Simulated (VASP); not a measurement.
Wanted: the native input for a VASP 6.6.1 run.

```yaml
Task: electric field gradients
Functional: r2SCAN
Potentials_or_basis: VASP PAW PBE potentials, release 64 (Al, C, N)
Cutoff: 520 eV
k_mesh: 10 × 10 × 2
Occupations: fermi-dirac, width 0.02 eV
Spin: no spin polarisation
Dipole_correction: no
Further_INCAR_settings: LREAL = Auto; ALGO = Normal; EDIFF = 1e-08; NBANDS = 47
```

Crystal: Al5C3N.

```
Al C N
1.0
     3.30871    0.00000    0.00000
    -1.65436    2.86543    0.00000
     0.00000    0.00000   21.82762
Al C N
10 6 2
Direct
  0.00000 0.00000 0.65904
  0.33333 0.66667 0.04470
  0.33333 0.66667 0.26237
  0.66667 0.33333 0.95281
  0.66667 0.33333 0.54470
  0.00000 0.00000 0.84752
  0.00000 0.00000 0.15904
  0.33333 0.66667 0.45281
  0.66667 0.33333 0.76237
  0.00000 0.00000 0.34752
  0.00000 0.00000 0.24886
  0.33333 0.66667 0.36577
  0.00000 0.00000 0.74886
  0.00000 0.00000 0.50227
  0.66667 0.33333 0.86577
  0.00000 0.00000 0.00227
  0.33333 0.66667 0.12966
  0.66667 0.33333 0.62966
```

The cell comes from a database or a generator and needn't be the stable form of this composition.

One way to write it, as run:

POSCAR

```
Al5C3N
1.0
    3.3087100373      0.0000000000      0.0000000000
   -1.6543550187      2.8654269461      0.0000000000
    0.0000000000      0.0000000000     21.8276150000
Al C N
10 6 2
Direct
    0.0000000000      0.0000000000      0.6590430000
    0.3333333333      0.6666666667      0.0447040000
    0.3333333333      0.6666666667      0.2623700000
    0.6666666667      0.3333333333      0.9528090000
    0.6666666667      0.3333333333      0.5447040000
    0.0000000000      0.0000000000      0.8475180000
    0.0000000000      0.0000000000      0.1590430000
    0.3333333333      0.6666666667      0.4528090000
    0.6666666667      0.3333333333      0.7623700000
    0.0000000000      0.0000000000      0.3475180000
    0.0000000000      0.0000000000      0.2488560000
    0.3333333333      0.6666666667      0.3657690000
    0.0000000000      0.0000000000      0.7488560000
    0.0000000000      0.0000000000      0.5022700000
    0.6666666667      0.3333333333      0.8657690000
    0.0000000000      0.0000000000      0.0022700000
    0.3333333333      0.6666666667      0.1296600000
    0.6666666667      0.3333333333      0.6296600000
```

INCAR.step1

```
  PREC = Accurate
  ENCUT = 520
  ISMEAR = -1
  SIGMA = 0.02
  LREAL = Auto
  LASPH = True
  NELM = 100
  NBANDS = 47
  GGA = PE
  ALGO = Normal
  EDIFF = 1E-4
  LWAVE = True
  LCHARG = False
```

INCAR.step2

```
  PREC = Accurate
  ENCUT = 520
  EDIFF = 1E-8
  ISMEAR = -1
  SIGMA = 0.02
  LREAL = Auto
  LASPH = True
  NELM = 100
  ALGO = Normal
  ISIF = 2
  LWAVE = False
  LCHARG = False
  METAGGA = R2SCAN
  LMIXTAU = True
  LEFG = True
  NBANDS = 47
  ISTART = 1
```

KPOINTS

```
regular mesh
0
Gamma
  10 10 2
```

Potentials or basis: VASP PAW PBE potentials, release 64 (Al, C, N).

The run is started by

```console
$ cat potpaw_PBE.64/Al/POTCAR potpaw_PBE.64/C/POTCAR potpaw_PBE.64/N/POTCAR > POTCAR
$ cp INCAR.step1 INCAR
$ mpirun -np 1 vasp_std > vasp.out
$ cp INCAR.step2 INCAR
$ mpirun -np 1 vasp_std > vasp.out
```

Results of the run:

* Pressure: -3.6 GPa
* Largest force: 0.117 eV/Å
* Band gap on the k mesh: 1.15 eV, indirect (least direct gap 1.93 eV)

Caveat: the PAW data sets were made with another functional, which shifts forces and pressure a little.

Wall time 22 min on 1 thread of Intel(R) Xeon(R) 6975P-C (Granite Rapids), with other jobs on the host, peak memory 0.47 GiB.
